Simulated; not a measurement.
## MnN: strain energy, fitted

MnN, F-43m, a = 4.202 Å. The structure is a Materials Project entry; whether it is the stable form wasn't checked. The program: PBEsol, PAW, 420 eV, Γ-centred 14×14×10 mesh on 4 atoms, Gaussian smearing 0.10 eV; no spin polarisation. Series: equal strain along all axes, cell held, atoms fixed by symmetry; x is the strain in per cent. y is the free energy over the unstrained cell, V0 = 9.277 Å³/atom.

| x (%) | y (meV/atom) |
| --- | --- |
| -3.0 | 76.74 |
| -2.0 | 33.00 |
| -1.0 | 7.99 |
| 0.0 | 0.00 |
| 1.0 | 7.49 |
| 2.0 | 28.98 |
| 3.0 | ? |

Task: Fit y = c2 x² + c3 x³ to the other rows, turn c2 into a modulus, and predict the missing energy.

Result: Least squares on the rows shown. y = 7.7539 x² − 0.25662 x³. In eV per unit strain² c2 is 77.54; the stiffness is B for this strain (E = 9/2 B V0 ε², shape held): 2 × 77.54 × 160.2 / (9 × 9.277) = 298 GPa. At x = 3.0 the fit asked for gives 62.86 meV/atom. The run gave 63.14 meV/atom, so the fit is 0.28 meV/atom too low, 0.36 % of the span of the series, against an rms of 0.04 meV/atom on the fitted rows. The row lies outside the fitted range. With a term in x⁴ added, a fit to the same known rows predicts 63.16 meV/atom, so most of the miss is curvature that the known rows already hold.

Timing: 7 of the runs behind this (PBEsol single point; inputs of 4 atoms) took 8.4 to 11 s of wall time each (median 9.1 s), on one thread (processor not recorded). The program was a development build.
